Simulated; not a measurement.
## LiAl2H6BrO6, one structure, two calculations

Cell: a computed structure from the Materials Project (it need not be an observed phase) whose atoms were relaxed with PBE, the cell held.

```cif
data_LiAl2H6BrO6
_symmetry_space_group_name_H-M 'P6_3/mcm'
_symmetry_Int_Tables_number 193
_cell_length_a 5.2035
_cell_length_b 5.2035
_cell_length_c 14.5320
_cell_angle_alpha 90.000
_cell_angle_beta 90.000
_cell_angle_gamma 120.000
loop_
_atom_site_label
_atom_site_type_symbol
_atom_site_symmetry_multiplicity
_atom_site_Wyckoff_symbol
_atom_site_fract_x
_atom_site_fract_y
_atom_site_fract_z
Li Li 2 b 0.0000 0.0000 0.5000
Al Al 4 d 0.3333 0.6667 0.5000
H H 12 k 0.0000 0.6833 0.8687
Br Br 2 a 0.0000 0.0000 0.2500
O O 12 k 0.0000 0.6306 0.9332
```

One atom of each set is listed.

First run. All values are calculated (DFT, PBE, plane waves and PAW, scalar-relativistic, 420 eV cutoff, Γ-centred 5×5×2 k-points, Fermi–Dirac smearing 0.02 eV), not measured.

```tsv
site	V_zz (10²¹ V/m²)	η
Li	0.10	0.00
Al	0.30	0.00
H	3.84	0.05
Br	0.52	0.00
O	11.47	0.56
```

Second run. The same atoms and settings, except that the functional is r2SCAN and the cutoff is 500 eV.

(1) What does the second run give?

Answers

(1) 

| site | V_zz | η | change of V_zz |
| --- | --- | --- | --- |
| Li | 0.093 | 0.00 | -0.01 |
| Al | 0.31 | 0.00 | +0.01 |
| H | 3.76 | 0.05 | -0.08 |
| Br | -0.81 | 0.00 | -1.33 |
| O | 11.76 | 0.54 | +0.29 |

The largest change of V_zz is on Br, from 0.52 to -0.81. In per cent, |V_zz| changes by -2 on H, +3 on O (all sites that start above 0.5, bar those whose gradient vanishes or changes sign or whose main axis turns by over 40°). V_zz changes sign on Br (same axis).

For the first run: With these PAW files V_zz is typically within 2 to 3 % of all-electron values, but misses above 10 % occur on Li.
For the second run: The largest force is 0.5 eV/Å, so the atoms aren't at the calculated equilibrium and relaxing them would move these values. With these PAW files V_zz is typically within 2 to 3 % of all-electron values, but misses above 10 % occur on Al, Li.

Time and hardware: of two timed runs behind this (inputs of 32 atoms), the shorter took 32 s of wall time and the longer 40 s, on one thread of Intel Xeon 6975P-C (Granite Rapids). Launch command: `dft run input.yaml --threads 1 --pin off --max-ram 2560MiB --backend cpu --events-out ev --progress --plain --runs-dir out`. The hosts were shared with other jobs. The program was a development build.
